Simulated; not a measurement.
The system is Cu2S.

```
Cu S
1.0
     0.00000    2.77648    2.77648
     2.77648    0.00000    2.77648
     2.77648    2.77648    0.00000
Cu S
2 1
Direct
  0.25000 0.25000 0.25000
  0.75000 0.75000 0.75000
  0.00000 0.00000 0.00000
```

The cell comes from a database or a generator and needn't be the stable form of this composition.

Base run:

* Program: an electronic-structure code
* Functional: PBE
* Potentials or basis: all-electron LAPW, scalar-relativistic
* Cutoff: 230 eV (chosen from the basis error)
* Basis error allowed: 0.003 eV/atom
* k mesh: 6 × 6 × 6
* Occupations: fermi-dirac, width 0.04 eV
* Spin: no spin polarisation

Its results: band gap on the k mesh none (metal or under the smearing width); pressure 1.4 GPa.

The run is repeated on the same cell with these changes: basis error allowed from 0.003 eV/atom to 0.002 eV/atom; k mesh from 6 × 6 × 6 to 3 × 3 × 3. What comes out?

Band gap on the k mesh none (metal or under the smearing width); pressure 2.4 GPa.

Caveats: some runs use coarse meshes; the run has no spin polarisation; the k mesh is thin for a metal, which can move the energy by tens of meV per atom (some runs).

Of two timed runs behind this (PBE single point; inputs of 3 atoms), the shorter needed 1.7 s of wall time and the longer 3.1 s, on 2 threads of Arm Neoverse V1. The hosts were shared, so the times are rough. The program was a development build.
